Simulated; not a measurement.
**Zr6NiTe2: one candidate structure**

Aim: relax Zr6NiTe2 from this start, structure listed in a database for this formula (P-62m, No. 189), and see where it ends.

Program: an electronic-structure code. Level of theory: DFT PBE, scalar-relativistic, plane waves, PAW. These are calculated values, not measurements.

1 further run of the same task is left out (it didn't finish).

## Step 1: The system as given

The structure is hexagonal, space group P-62m (No. 189). Conventional cell: a = 7.714 Å, b = 7.714 Å, c = 3.712 Å, α = 90.00°, β = 90.00°, γ = 120.00°. Zr (site symmetry m2m) is surrounded by 2 Ni at 2.61 Å and 2 Te at 3.01 Å. Around Zr (site symmetry m2m) lie 4 Te at 2.99 Å and 1 Ni at 3.14 Å and 6 Zr at 3.30 to 3.31 Å. Around Ni (site symmetry -62m) lie 6 Zr at 2.61 Å. Te (site symmetry -6) has 9 Zr at 2.99 to 3.01 Å as nearest neighbours.

As a file:

```cif
data_structure
_symmetry_space_group_name_H-M 'P-62m'
_symmetry_Int_Tables_number 189
_cell_length_a 7.7144
_cell_length_b 7.7144
_cell_length_c 3.7125
_cell_angle_alpha 90.000
_cell_angle_beta 90.000
_cell_angle_gamma 120.000
_cell_volume 191.34
loop_
_atom_site_label
_atom_site_type_symbol
_atom_site_symmetry_multiplicity
_atom_site_Wyckoff_symbol
_atom_site_fract_x
_atom_site_fract_y
_atom_site_fract_z
_atom_site_occupancy
Zr1 Zr 3 f 0.23799 0.00000 0.00000 1
Zr2 Zr 3 g 0.59236 0.00000 0.50000 1
Ni1 Ni 1 b 0.00000 0.00000 0.50000 1
Te1 Te 2 c 0.33333 0.66667 0.00000 1
```

## Step 2: A first look at the start

Contents of input.yaml:

```yaml
crystal:
  lattice:
    - [7.7144043939, 0.0, 0.0]
    - [-3.8572021969, 6.6808701802, 0.0]
    - [0.0, 0.0, 3.71248813]
  atoms:
    - { symbol: Zr, position: [0.23798722, 0.0, 0.0] }
    - { symbol: Zr, position: [0.0, 0.23798722, 0.0] }
    - { symbol: Zr, position: [0.76201278, 0.76201278, 0.0] }
    - { symbol: Zr, position: [0.59235604, 0.0, 0.5] }
    - { symbol: Zr, position: [0.0, 0.59235604, 0.5] }
    - { symbol: Zr, position: [0.40764396, 0.40764396, 0.5] }
    - { symbol: Ni, position: [0.0, 0.0, 0.5], spin: 2.0 }
    - { symbol: Te, position: [0.33333333, 0.66666667, 0.0] }
    - { symbol: Te, position: [0.66666667, 0.33333333, 0.0] }
basis:
  ecutwfc: 420
kpoints:
  mp_grid: { grid: [3, 3, 6] }
hamiltonian:
  xc: pbe
scf:
  occupations: { method: gaussian, width: 0.1 }
  lower_state_search: "off"
output:
  forces: true
  stress: true
  eigenvalues: true
  populations: true
magnetization:
  spin_polarized: true
```

On the command line:

```console
> dft run input.yaml --threads 1 --pin off --max-ram 2560MiB --backend cpu --events-out ev --progress --plain --runs-dir out
```

The log of the run, cut to the lines that bear on the results:

```text
[...]
SCF converged after 18 iterations
Magnetization: -0.0000 μB (61.0000 up, 61.0000 down)
Absolute magnetization: 0.0000 μB (∫|ρ↑−ρ↓|, with the PAW one-centre terms)
Spin contamination: 0.0000 ħ² per cell (⟨S²⟩ above its minimum at these occupations)
[...]
Free energy (F): -44908.027897 eV
[...]
E sigma→0 (E₀):  -44908.016818 eV
Entropy (-TS):   -0.022158 eV (-2.462 meV/atom)
Fermi energy:    15.173936 eV
[...]
--- Forces (eV/Å), atoms counted from 1 ---
  atom   1  Zr     0.15109608    -0.00000000    -0.00000000
  atom   2  Zr    -0.07554804     0.13085304     0.00000000
  atom   3  Zr    -0.07554804    -0.13085304    -0.00000000
  atom   4  Zr     0.05033875    -0.00000000    -0.00000000
  atom   5  Zr    -0.02516937     0.04359463    -0.00000000
  atom   6  Zr    -0.02516937    -0.04359463     0.00000000
  atom   7  Ni     0.00000000     0.00000000     0.00000000
  atom   8  Te    -0.00000000    -0.00000000    -0.00000000
[...]
--- Stress (GPa, compression-positive) ---
        0.643825       0.000000      -0.000000
        0.000000       0.643825      -0.000000
       -0.000000      -0.000000       0.191194
  P = ⅓ Tr σ = 0.4929 GPa (4.929 kbar)
--- Band table (eV; the first three rows and the last of 24) ---
[...]
--- Löwdin populations: 9 sites ---
  site symbol       q [e]    m [muB]
     0     Zr     11.9671    -0.0000
     1     Zr     11.9671    -0.0000
     2     Zr     11.9671    -0.0000
     3     Zr     11.9893     0.0000
     4     Zr     11.9893     0.0000
     5     Zr     11.9893     0.0000
     6     Ni     17.6115    -0.0000
     7     Te     15.7810     0.0000
     8     Te     15.7810     0.0000
  spilling = 0.007848 (of n_electrons = 122.000000)
```

Wall time 64 s (1 thread of Intel Xeon Platinum 8375C at 2.90GHz (Ice Lake), shared host); peak memory 0.67 GiB.

Per atom:

```tsv
atom	Löwdin electrons
Zr1	11.97
Zr2	11.97
Zr3	11.97
Zr4	11.99
Zr5	11.99
Zr6	11.99
Ni7	17.61
Te8	15.78
Te9	15.78
```

The Löwdin counts miss 0.96 of the 122 electrons, which the atomic orbitals do not span, so they are no charges.

Read-out: pressure 0.5 GPa, largest force 0.15 eV/Å, gap on this mesh none (metal). The gap decides the next run's mesh: 6×6×10 points.

## Step 3: The relaxation

Edit input.yaml of step 2 so:

```diff
@@ -12,3 +12,3 @@
     - { symbol: Zr, position: [0.40764396, 0.40764396, 0.5] }
-    - { symbol: Ni, position: [0.0, 0.0, 0.5], spin: 2.0 }
+    - { symbol: Ni, position: [0.0, 0.0, 0.5] }
     - { symbol: Te, position: [0.33333333, 0.66666667, 0.0] }
@@ -18,3 +18,3 @@
 kpoints:
-  mp_grid: { grid: [3, 3, 6] }
+  mp_grid: { grid: [6, 6, 10] }
 hamiltonian:
@@ -23,3 +23,2 @@
   occupations: { method: gaussian, width: 0.1 }
-  lower_state_search: "off"
 output:
@@ -28,4 +27,6 @@
   eigenvalues: true
-  populations: true
-magnetization:
-  spin_polarized: true
+relax:
+  adjacent_minimum: "off"
+  f_tol: 0.01
+  max_steps: 80
+  cell: { stress_tol: 0.05 }
```

On the command line:

```console
> dft run input.yaml --threads 1 --pin off --max-ram 2560MiB --backend cpu --events-out ev --progress --plain --runs-dir out
```

The log of the run, cut to the lines that bear on the results:

```text
Warning: RAYON_NUM_THREADS=1 ignored (pool sized by the plan → 1); use --threads N
[...]
Pseudopotentials: kind: paw
Pseudopotential: Zr, paw, valence charge 12, recommended cutoff 420 eV (normal), Zr.paw
Pseudopotential: Ni, paw, valence charge 18, recommended cutoff 420 eV (normal), Ni.paw
Pseudopotential: Te, paw, valence charge 16, recommended cutoff 420 eV (normal), Te.paw
Functional definition: PBE
[...]
Crystal: 9 atoms, lattice volume = 191.338 Å³
Basis set: ecut = 420 eV, 3739 PW (Γ), exchange–correlation on 108×108×50 points (8 copies of the dense FFT grid, shifted against one another)
Bands: 74, of which v1, the nominal top of the filled ones, is band 61 counted from 1 (60 counted from 0)
Symmetry: 12 space group operations
Space group: P-62m (ITA 189), of the structure as read, at distance tolerance 5.8e-5 Å
k-points: 42 of 360 (time reversal used)
[...]
  cell:  # Å, volume = 192.1726 Å³
    - [7.731357571926659, -2.8931061622696572e-11, -1.1545469707842957e-30]
    - [-3.865678785938275, 6.695552063044128, 2.6720758096806996e-19]
    - [2.326519313828873e-35, 1.4848439586942314e-19, 3.7123541359186096]
  atoms:
    - { symbol: Zr, position: [0.23903424737896656, 7.770970923238971e-20, -1.5063721254414979e-31] }
    - { symbol: Zr, position: [1.3877787807814457e-17, 0.23903424737896659, 3.486462326921072e-20] }
    - { symbol: Zr, position: [0.7609657526210334, 0.7609657526210333, -3.4864623269060104e-20] }
    - { symbol: Zr, position: [0.5939608412778921, 1.0049293263440035e-19, 0.5] }
    - { symbol: Zr, position: [-5.5441431292998295e-21, 0.5939608412778921, 0.5] }
    - { symbol: Zr, position: [0.40603915872210794, 0.406039158722108, 0.5] }
    - { symbol: Ni, position: [-1.2492672346740319e-20, -5.396515889483797e-32, 0.5] }
    - { symbol: Te, position: [0.3333333333333333, 0.6666666666666666, 0.0] }
    - { symbol: Te, position: [0.6666666666666665, 0.33333333333333326, 9.027796614315168e-36] }
```

Run time: 3.9 min. Hardware: 1 thread of Intel Xeon Platinum 8375C at 2.90GHz (Ice Lake), shared host; peak memory 0.8 GiB.

Step by step:

| step | E - E(step 1) (eV/cell) | largest force component (eV/Å) | pressure (GPa) | volume (Å³) |
| --- | --- | --- | --- | --- |
| 1 | 0.0000 | 0.1255 | 0.56 | 191.34 |
| 2 | 0.0091 | 0.2297 | -0.73 | 193.11 |
| 3 | -0.0041 | 0.0036 | -0.03 | 192.17 |
| 4 | -0.0042 | 0.0036 | -0.03 | 192.17 |

Step 1 is the start. Step 4 repeats the geometry before it on a plane-wave basis chosen anew for that cell, so its energy need not be comparable with the rows above. Step 2 was tried and not accepted.

|  | before | after | change |
| --- | --- | --- | --- |
| a (Å) | 7.714 | 7.731 | +0.2 % |
| b (Å) | 7.714 | 7.731 | +0.2 % |
| c (Å) | 3.712 | 3.712 | 0.0 % |
| volume (Å³/atom) | 21.26 | 21.35 | +0.4 % |
| shortest distance (Å) | 2.611 | 2.619 | +0.3 % |
| space group (0.01 Å) | P-62m | P-62m | same |

The run keeps the 12 symmetry operations of the start, so it could not have lowered the symmetry.

## Step 4: Results

Formation energies count from the elements, computed with the same settings in runs not shown here.

| quantity | value |
| --- | --- |
| cell | a = 7.731 Å, b = 7.731 Å, c = 3.712 Å, α = 90.00°, β = 90.00°, γ = 120.00° |
| space group | P-62m (No. 189) |
| volume | 21.35 Å³/atom |
| gap on the mesh | none (metal) |
| formation energy from the elements | -0.596 eV/atom |

The space group stayed P-62m, and from the first guess the volume went from 21.26 to 21.35 Å³/atom. With -0.60 eV/atom it lies under the elements, which doesn't yet make it stable against other compounds of them. Spin-orbit coupling is left out for Te. A spin-polarised run here lost its starting moments, which speaks against magnetism, though one start doesn't rule it out.
